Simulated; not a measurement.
The cell is ZnSO5H2 (C2/c) from a database structure; cell and atoms were relaxed with r2SCAN. Space group C2/c (No. 15), monoclinic; conventional cell a = 6.822 Å, b = 7.712 Å, c = 7.496 Å, β = 116.1°, 9.84 Å³ an atom. Zn is surrounded by 6 O at 2.05–2.16 Å; H is surrounded by 1 O at 0.99 Å; S is surrounded by 4 O at 1.47–1.49 Å; O is surrounded by 1 S at 1.47 Å and 1 Zn at 2.05 Å; O is surrounded by 1 S at 1.49 Å and 1 Zn at 2.06 Å; O is surrounded by 2 H at 0.99 Å and 2 Zn at 2.16 Å.

```cif
data_structure
_symmetry_space_group_name_H-M 'P 1'
_symmetry_Int_Tables_number 1
_cell_length_a 5.1482
_cell_length_b 5.1482
_cell_length_c 7.4961
_cell_angle_alpha 106.952
_cell_angle_beta 106.952
_cell_angle_gamma 97.008
_cell_volume 177.07
loop_
_atom_site_label
_atom_site_type_symbol
_atom_site_fract_x
_atom_site_fract_y
_atom_site_fract_z
_atom_site_occupancy
Zn1 Zn 0.00000 0.50000 0.50000 1
Zn2 Zn 0.50000 0.00000 0.00000 1
H1 H 0.37073 0.45376 0.79443 1
H2 H 0.54624 0.62927 0.70557 1
H3 H 0.62927 0.54624 0.20557 1
H4 H 0.45376 0.37073 0.29443 1
S1 S 0.91024 0.08976 0.75000 1
S2 S 0.08976 0.91024 0.25000 1
O1 O 0.78365 0.18052 0.90318 1
O2 O 0.81948 0.21635 0.59682 1
O3 O 0.21635 0.81948 0.09682 1
O4 O 0.18052 0.78365 0.40318 1
O5 O 0.82529 0.77972 0.65908 1
O6 O 0.22028 0.17471 0.84092 1
O7 O 0.17471 0.22028 0.34092 1
O8 O 0.77972 0.82529 0.15908 1
O9 O 0.38372 0.61628 0.75000 1
O10 O 0.61628 0.38372 0.25000 1
```

4 runs of the program on this cell differ in the functional (and in the settings that go with it). Levels are in eV from each run's valence top; v1 is the last filled band, c1 the first empty one.

Run A, mean stress +6.2 GPa (compression positive):

| point | v5 | v3 | v1 | c1 | c2 | c3 |
| --- | --- | --- | --- | --- | --- | --- |
| Γ | -0.72 | -0.42 | 0.00 | 4.61 | 6.66 | 7.99 |
| A | -0.49 | -0.37 | -0.31 | 5.80 | 5.80 | 7.60 |
| I₂ | -0.78 | -0.55 | -0.46 | 6.86 | 6.86 | 8.51 |

Run B, mean stress 0.0 GPa (compression positive):

| point | v5 | v3 | v1 | c1 | c2 | c3 |
| --- | --- | --- | --- | --- | --- | --- |
| Γ | -0.73 | -0.46 | 0.00 | 5.25 | 7.45 | 8.73 |
| A | -0.51 | -0.38 | -0.34 | 6.51 | 6.51 | 8.33 |
| I₂ | -0.80 | -0.59 | -0.47 | 7.64 | 7.64 | 9.24 |

Run C, mean stress -0.4 GPa (compression positive):

| point | v5 | v3 | v1 | c1 | c2 | c3 |
| --- | --- | --- | --- | --- | --- | --- |
| Γ | -0.73 | -0.40 | 0.00 | 7.39 | 9.65 | 10.90 |
| A | -0.49 | -0.40 | -0.29 | 8.68 | 8.68 | 10.47 |
| I₂ | -0.81 | -0.57 | -0.46 | 9.83 | 9.83 | 11.43 |

Run D, mean stress -0.2 GPa (compression positive):

| point | v5 | v3 | v1 | c1 | c2 | c3 |
| --- | --- | --- | --- | --- | --- | --- |
| Γ | -0.73 | -0.39 | 0.00 | 6.63 | 8.88 | 10.12 |
| A | -0.49 | -0.40 | -0.28 | 7.92 | 7.92 | 9.70 |
| I₂ | -0.81 | -0.56 | -0.46 | 9.06 | 9.06 | 10.65 |

Question: Match the runs to PBE, r2SCAN, HSE06, PBE0.

Answer: A is PBE, B is r2SCAN, C is PBE0, D is HSE06. In order of the gap: PBE 4.61, r2SCAN 5.25, HSE06 6.63, PBE0 7.39 eV.

No spin polarisation and no zero-point or thermal motion.

The stress of a hybrid is loosely converged in these runs.

The meshes of the hybrids are coarse, so their gaps aren't converged to the digits shown.

Wall-clock times with 18 atoms in the input: r2SCAN single point, 4 s; PBE band structure, 7.5 s; HSE06 single point, 31 s; r2SCAN relaxation, 38 s; PBE relaxation, 43 s; PBE0 single point, 53 s. They ran on one NVIDIA H100 GPU, with 4 threads of AMD EPYC 7R13 (Zen 3). Each time covers all that its run computed. The hosts were shared with other jobs. The program was a development build.
